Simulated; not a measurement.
# ZnPtF6 (R-3), frozen normal mode

Computed with DFT PBEsol, scalar-relativistic, plane waves, PAW. Cutoff 420 eV, Γ-centred 6×6×6 k-points, Gaussian smearing of 0.05 eV. Spin–orbit coupling is left out, which matters for the heavy elements here. No spin polarisation. Energies are free energies at this smearing, counted from the undisturbed cell; pressure is positive in compression.

The starting cell (relaxed at this level; it needn't be the usual structure):

```
CELL_PARAMETERS angstrom
2.50899 1.44857 4.57395
-2.50899 1.44857 4.57395
0.00000 -2.89713 4.57395
ATOMIC_POSITIONS crystal
Zn 0.50000 0.50000 0.50000
Pt 0.00000 0.00000 0.00000
F 0.24177 0.61098 0.90039
F 0.90039 0.24177 0.61098
F 0.61098 0.90039 0.24177
F 0.75823 0.38902 0.09961
F 0.09961 0.75823 0.38902
F 0.38902 0.09961 0.75823
```

A zone-centre mode of this cell is frozen in: each atom moves by x times its row below, so x is the largest displacement.
```
atom ux uy uz
 Zn1   0.000   0.000   0.000
 Pt2   0.000   0.000   0.000
  F3   0.360   0.462   0.569
  F4   0.173   0.357   0.232
  F5   0.175   0.572  -0.801
  F6  -0.360  -0.462  -0.569
  F7  -0.173  -0.357  -0.232
  F8  -0.175  -0.572   0.801
```

| x (Å) | ΔE (meV/cell) | force along the mode (eV/Å) | pressure (GPa) | gap on the mesh (eV) |
| --- | --- | --- | --- | --- |
| -0.2000 | 119.5 | 1.40 | -0.5 | 1.96 |
| -0.1500 | 61.9 | 0.92 | -0.3 | 2.01 |
| -0.1000 | 25.6 | 0.55 | -0.2 | 2.05 |
| -0.0500 | 6.0 | 0.25 | 0.0 | 2.08 |
| 0.0000 | 0.0 | 0.00 | 0.0 | 2.11 |
| 0.0500 | 5.6 | -0.22 | 0.0 | 2.08 |
| 0.1000 | 21.9 | -0.43 | -0.2 | 2.05 |
| 0.1500 | 49.1 | -0.66 | -0.4 | 2.02 |
| 0.1750 | 67.1 | -0.78 | -0.5 | 2.00 |
| 0.2000 | 88.2 | -0.91 | -0.7 | 1.97 |

Cost: 10 runs of about 5.2 core-minutes in all, on Arm Neoverse V1 (shared hosts).